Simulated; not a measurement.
The system is Ti2CuNi.

```
Cu Ni Ti
1.0
     2.87372    0.00000    0.00000
     0.00000    4.25110    0.00000
     0.00000    0.00000    4.52262
Cu Ni Ti
1 1 2
Direct
  0.00000 0.50000 0.31010
  0.00000 0.00000 0.68951
  0.50000 0.50000 0.77934
  0.50000 0.00000 0.22105
```

The cell comes from a database or a generator and needn't be the stable form of this composition.

Base run:

| Item | Value |
| --- | --- |
| Program | unnamed code |
| Functional | PBEsol |
| Potentials or basis | all-electron LAPW, scalar-relativistic |
| Cutoff | 264 eV |
| Density cutoff | 1058 eV |
| Basis error allowed | 0.002 eV/atom |
| k mesh | 9 × 6 × 6 |
| Occupations | fermi-dirac, width 0.05 eV |
| Spin | collinear spin, ferromagnetic start |
| Starting moments | [0.6, 1.0, 1.0, 1.0] μB |

Its results: pressure -4.1 GPa; net moment 0.00 μB per cell; largest force 0.152 eV/Å.

Question: The run is repeated on the same cell with these changes: functional from PBEsol to LDA. What comes out?

Answer: Pressure -9.4 GPa; net moment 0.00 μB per cell; largest force 0.210 eV/Å.

LDA binds more tightly than PBEsol, so the same cell stands under less pressure.

Not every run made on this cell is shown here.

Wall times with 4 atoms in the input: LDA band structure, 80 s; PBEsol band structure, 97 s. They ran on 4 threads of Arm Neoverse V2. Each time covers all that its run computed. The hosts were shared, so the times are rough. The program was a development build.
